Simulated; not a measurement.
SrTl, DFT, PBE, all-electron PAW with datasets made for the crystal, scalar-relativistic, run on 1 thread of Intel(R) Xeon(R) Platinum 8175M CPU @ 2.50GHz (Skylake/Cascade Lake) on a shared host.

The cell is COD entry 1540774, as deposited and not checked against the literature; nothing was relaxed. It is an old determination, and later ones may differ. The listed cell was then made from it by scaling, straining or moving an atom.

Command: `dft run input.yaml --threads 1 --pin off --max-ram 2048MiB --backend cpu --events-out ev --progress --plain --runs-dir out`

```yaml
crystal:
  lattice:
    - [3.9503913661, 0.0, 0.0]
    - [0.0, 3.9503913661, 0.0]
    - [0.0, 0.0, 3.9503913661]
  atoms:
    - { symbol: Sr, position: [0.0, 0.0, 0.0] }
    - { symbol: Tl, position: [0.5, 0.5, 0.5] }
kpoints:
  mp_grid: { grid: [8, 8, 8] }
scf:
  occupations: { method: fermi_dirac, width: 0.05 }
hamiltonian:
  xc: pbe
  pseudopotentials: { kind: all_electron, datasets: crystal }
output:
  forces: true
  stress: true
  eigenvalues: true
  efg: { contact_densities: true }
```

Problem. How large is the problem that the program sets up?

Solution. 35 irreducible k-points, 587 plane waves at Γ, 18 bands.

Problem. About how long does it take, and how much memory does it use?

Solution. 9.8 s of wall time for 8 SCF iterations, with a peak of 0.47 GiB. Times on shared machines scatter by tens of per cent.

Problem. And the same cell and mesh by full-potential LAPW, asked for forces, stress, eigenvalues, on the same hardware?

Solution. 21 s, peak memory 0.37 GiB.

Problem. And the same cell and mesh by PAW (frozen-core files), asked for forces, stress, eigenvalues, efg, on the same hardware?

Solution. 5.2 s, peak memory 0.47 GiB.
